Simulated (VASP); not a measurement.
# MgF2 (Pnnm) in VASP: a series of runs, part 2 of 2

VASP 6.6.1. Earlier steps stand in the parts before.

## 6. Single point, r2SCAN

File INCAR:

```
SYSTEM = MgF2
ALGO     = Normal         ! electronic algorithm
EDIFF    = 1E-6           ! SCF threshold, eV
ENCUT    = 520            ! plane-wave cutoff, eV
ISIF     = 2              ! what is computed and relaxed
ISMEAR   = 0              ! smearing method
LASPH    = .True.         ! aspherical terms in the spheres
LCHARG   = .False.        ! write CHGCAR
LMIXTAU  = .True.       
LREAL    = .False.        ! projectors in reciprocal space
LWAVE    = .False.        ! write WAVECAR
METAGGA  = R2SCAN         ! meta-GGA
NELM     = 100            ! most SCF steps
PREC     = Accurate       ! precision mode
SIGMA    = 0.02           ! smearing width, eV
```

File KPOINTS:

```
k-points
0
Gamma
  6 6 8
  0 0 0
```

File POSCAR:

```
MgF2
1.0
    4.6190100000      0.0000000000      0.0000000000
    0.0000000000      4.6267800000      0.0000000000
    0.0000000000      0.0000000000      3.0516200000
Mg F
2 4
Direct
    0.5000000000      0.5000000000      0.5000000000
    0.0000000000      0.0000000000      0.0000000000
    0.8030000000      0.1967300000      0.5000000000
    0.1970000000      0.8032700000      0.5000000000
    0.3030000000      0.3032700000      0.0000000000
    0.6970000000      0.6967300000      0.0000000000
```

Potentials or basis: VASP PAW PBE potentials, release 64 (Mg, F).

Command:

```bash
> cat potpaw_PBE.64/Mg/POTCAR potpaw_PBE.64/F/POTCAR > POTCAR
> mpirun -np 1 vasp_std > vasp.out
```

OUTCAR:

```text
SYSTEM = MgF2
   EDIFF = 1E-6
   ENCUT = 520
   ISIF = 2
   ISMEAR = 0
   LASPH = .True.
   LREAL = .False.
   METAGGA = R2SCAN
   NELM = 100
   PREC = Accurate

 ion  position               nearest neighbor table
   1  0.500  0.500  0.500-   3 1.98   4 1.98   5 2.00   6 2.00   5 2.00   6 2.00   2 3.61   2 3.61
                             2 3.61   2 3.61   2 3.61   2 3.61   2 3.61   2 3.61
   2  0.000  0.000  0.000-   5 1.98   6 1.98   3 2.00   4 2.00   3 2.00   4 2.00   1 3.61   1 3.61
                             1 3.61   1 3.61   1 3.61   1 3.61   1 3.61   1 3.61
   3  0.803  0.197  0.500-   1 1.98   2 2.00   2 2.00
   4  0.197  0.803  0.500-   1 1.98   2 2.00   2 2.00
   5  0.303  0.303  0.000-   2 1.98   1 2.00   1 2.00
   6  0.697  0.697  0.000-   2 1.98   1 2.00   1 2.00

  LATTYP: Found a simple orthorhombic cell.
 ALAT       =     3.0516200000
 B/A-ratio  =     1.5136255497
 C/A-ratio  =     1.5161717383

  Lattice vectors:

 A1 = (   0.0000000000,   0.0000000000,   3.0516200000)
 A2 = (   4.6190100000,   0.0000000000,   0.0000000000)
 A3 = (   0.0000000000,   4.6267800000,   0.0000000000)

Analysis of symmetry for initial positions (statically):
=====================================================================
 Subroutine PRICEL returns:
[... 182 lines left out ...]

 E-fermi :  -1.6901     XC(G=0): -10.2472

 val. band max:       -1.8548644460   @ k =   0.0000   0.0000   0.0000
 cond. band min:       6.1550287160   @ k =   0.0000   0.0000   0.0000
 fundamental gap:      8.0098931620
 Fermi energy:        -1.6901037693

 k-point     1 :       0.0000    0.0000    0.0000
  band No.  band energies     occupation
      1     -23.7201      2.00000
      2     -22.9404      2.00000
      3     -22.9372      2.00000
      4     -22.8518      2.00000
      5      -5.8940      2.00000
      6      -4.3616      2.00000
[... 541 lines left out ...]
     19      12.5993      0.00000
     20      12.5993      0.00000

 [... further k-points ...]
[... 5 lines left out ...]
  --------------------------------------------------------------------------------------
  -------------------------------------------------------------------------------------
  Total       -0.5090214     -0.5456801     -0.6633926      0.0000000      0.0000000      0.0000000
  in kB      -12.5051365    -13.4057320    -16.2975766      0.0000000      0.0000000      0.0000000
  external PRESSURE =     -14.0694817 kB  Pullay stress =       0.0000000 kB

 VOLUME and BASIS-vectors are now :
 -----------------------------------------------------------------------------
  energy-cutoff  :      520.00
  volume of cell :       65.22
      direct lattice vectors                 reciprocal lattice vectors
     4.619010000  0.000000000  0.000000000     0.216496609  0.000000000  0.000000000
     0.000000000  4.626780000  0.000000000     0.000000000  0.216133034  0.000000000
     0.000000000  0.000000000  3.051620000     0.000000000  0.000000000  0.327694798

 POSITION                                       TOTAL-FORCE (eV/Angst)
 -----------------------------------------------------------------------------------
      2.30951      2.31339      1.52581         0.000000     -0.000000      0.000000
      0.00000      0.00000      0.00000         0.000000     -0.000000      0.000000
      3.70907      0.91023      1.52581        -0.001161      0.000738      0.000000
      0.90994      3.71655      1.52581         0.001161     -0.000738      0.000000
      1.39956      1.40316      0.00000        -0.001161     -0.000738      0.000000
      3.21945      3.22362      0.00000         0.001161      0.000738      0.000000
 -----------------------------------------------------------------------------------
    total drift:                                0.000000      0.000000     -0.000000

  FREE ENERGIE OF THE ION-ELECTRON SYSTEM (eV)
  ---------------------------------------------------
  free  energy   TOTEN  =       -43.8345312329 eV

  energy  without entropy=      -43.8345312329  energy(sigma->0) =      -43.83453123
```

OSZICAR:

```text
N       E                     dE             d eps       ncg     rms          rms(c)
DAV:   1     0.182261636753E+03    0.18226E+03   -0.18898E+04  3408   0.154E+03
DAV:   2    -0.462187906669E+02   -0.22848E+03   -0.22170E+03  4200   0.349E+02
DAV:   3    -0.555559593538E+02   -0.93372E+01   -0.93106E+01  3752   0.725E+01
[... 11 lines left out ...]
DAV:  15    -0.438345004346E+02   -0.85769E-03   -0.33547E-04  3432   0.207E-01    0.523E-02
DAV:  16    -0.438345224824E+02   -0.22048E-04   -0.71020E-05  3536   0.719E-02    0.282E-02
DAV:  17    -0.438345132809E+02    0.92015E-05   -0.62509E-05  3356   0.713E-02    0.744E-03
DAV:  18    -0.438345260781E+02   -0.12797E-04   -0.73797E-06  3264   0.335E-02    0.473E-03
DAV:  19    -0.438345307876E+02   -0.47094E-05   -0.62845E-06  3428   0.235E-02    0.184E-03
DAV:  20    -0.438345312329E+02   -0.44534E-06   -0.21438E-07  1904   0.586E-03
   1 F= -.43834531E+02 E0= -.43834531E+02  d E =-.131698E-33
```

Run time: 3.2 min. Hardware: 1 thread of Intel Xeon Platinum 8488C (Sapphire Rapids), shared host; peak memory 0.23 GiB.

Results:

* Free energy: -43.8345 eV
* Pressure: -1.4 GPa
* Band gap on the k mesh: 8.01 eV, direct

Levels at points of the mesh, in eV from the valence-band top:
```
           k point  band 14  band 15  band 16  band 17  band 18  band 19
(0.00, 0.00, 0.00)    -0.32    -0.32     0.00     8.01    13.25    13.25
(0.50, 0.00, 0.00)    -0.98    -0.38    -0.38    10.45    10.45    14.52
(0.00, 0.50, 0.00)    -0.98    -0.38    -0.38    10.45    10.45    14.52
(0.50, 0.50, 0.00)    -0.94    -0.78    -0.78    12.20    12.20    12.30
(0.00, 0.00, 0.50)    -1.16    -0.86    -0.86    12.85    12.85    16.04
(0.50, 0.00, 0.50)    -0.73    -0.67    -0.67    13.76    13.76    14.56
(0.00, 0.50, 0.50)    -0.73    -0.68    -0.68    13.76    13.76    14.55
(0.50, 0.50, 0.50)    -0.62    -0.48    -0.48    14.26    14.26    14.53
```

Caveat: the PAW data sets were made with another functional, which shifts forces and pressure a little.

## 7. Overview

| level | potentials or basis | k mesh | cutoff (eV) | smearing | further INCAR settings | gap on the mesh (eV) | pressure (GPa) |
| --- | --- | --- | --- | --- | --- | --- | --- |
| PBEsol | VASP PAW PBE potentials, release 64 (Mg, F) | 6 × 6 × 8 | 700 | gaussian 0.02 eV | ALGO = Fast; EDIFF = 1e-06 | 6.93 | 0.0 |
| PBEsol | VASP PAW PBE potentials, release 64 (Mg, F) | 8 × 8 × 12 | 520 | gaussian 0.02 eV | ALGO = Fast; EDIFF = 1e-06 | 6.93 | 0.2 |
| PBEsol | VASP PAW PBE potentials, release 64 (Mg, F) | 6 × 6 × 8 | 520 | gaussian 0.5 eV | ALGO = Fast; EDIFF = 1e-06 | 6.93 | 0.2 |
| PBEsol | VASP PAW PBE potentials, release 64 (Mg, F_h) | 6 × 6 × 8 | 900 | gaussian 0.02 eV | ALGO = Fast; EDIFF = 1e-06 | 6.94 | -0.6 |
| r2SCAN | VASP PAW PBE potentials, release 64 (Mg, F) | 6 × 6 × 8 | 520 | gaussian 0.02 eV | ALGO = Normal; EDIFF = 1e-06 | 8.01 | -1.4 |

Alike in all rows: task single point; no spin polarisation; cell as given.

Caveats: the PAW data sets were made with another functional, which shifts forces and pressure a little; the cutoff is under 1.25 times the usual one of these potentials, so pressure, stress and relaxed cells hold a basis-set (Pulay) error (some runs).

Total energies depend on the potentials used, so only differences within one code and one set of settings carry meaning.
